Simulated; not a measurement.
Input of a run:

input.yaml

```yaml
crystal:
  lattice:
    - [0.18960382, -2.17228837, -2.0431441]
    - [-2.01972352, 0.10629521, -1.95983549]
    - [2.38320037, 2.28583939, -4.38944304]
  atoms:
    - { symbol: Cu, position: [0.45623224, 0.53068563, 0.48541174] }
    - { symbol: Cu, position: [0.97428428, 0.98586739, 0.0243612] }
    - { symbol: O, position: [0.80166267, 0.74472112, 0.73928024] }
    - { symbol: O, position: [0.26782081, 0.23872587, 0.25094681] }
hamiltonian:
  xc: pbe
  pseudopotentials: { kind: paw }
kpoints:
  mp_grid: { grid: [17, 18, 9] }
scf:
  occupations: { method: fermi_dirac, width: 0.05 }
output:
  forces: true
  stress: true
  eigenvalues: true
  write_density: true
  write_potential: true
  elf: true
  volumetric_format: npy
```

Potentials or basis: built-in PAW.

Command:

```console
$ dft run input.yaml --threads 2 --pin off --max-ram 5632MiB --backend cpu --events-out ev --progress --plain --runs-dir out
```

**Question.** What does it give for the largest force?

**Answer.** 1.647 eV/Å.

**Question.** Estimate the band gap on the k mesh.

**Answer.** None (metal or under the smearing width).

**Question.** What does it give for the pressure?

**Answer.** -3.6 GPa.

Forces on the atoms (eV/Å):
```
Cu   1.090  0.037 -1.234
Cu  -0.781 -1.017  0.598
O    0.070  0.567  0.029
O   -0.379  0.413  0.606
```

Caveat: the pressure holds a Pulay correction of +0.7 GPa for the finite cutoff; the run has no spin polarisation; semilocal functionals often make such compounds metallic where correlation or magnetic order opens a gap, which also shifts bond lengths; forces of over 1 eV/Å show positions far from the minimum, so gaps and moduli don't describe the material at rest. With open d or f shells a metallic result of PBE can be an artefact of self-interaction; +U or a hybrid may open a gap.

The PBE single point behind this (4 atoms in its input) needed 1.7 min on 2 threads of Arm Neoverse V1, with a peak memory of 1.4 GiB. The host was shared, so the time is rough. The program was a development build.
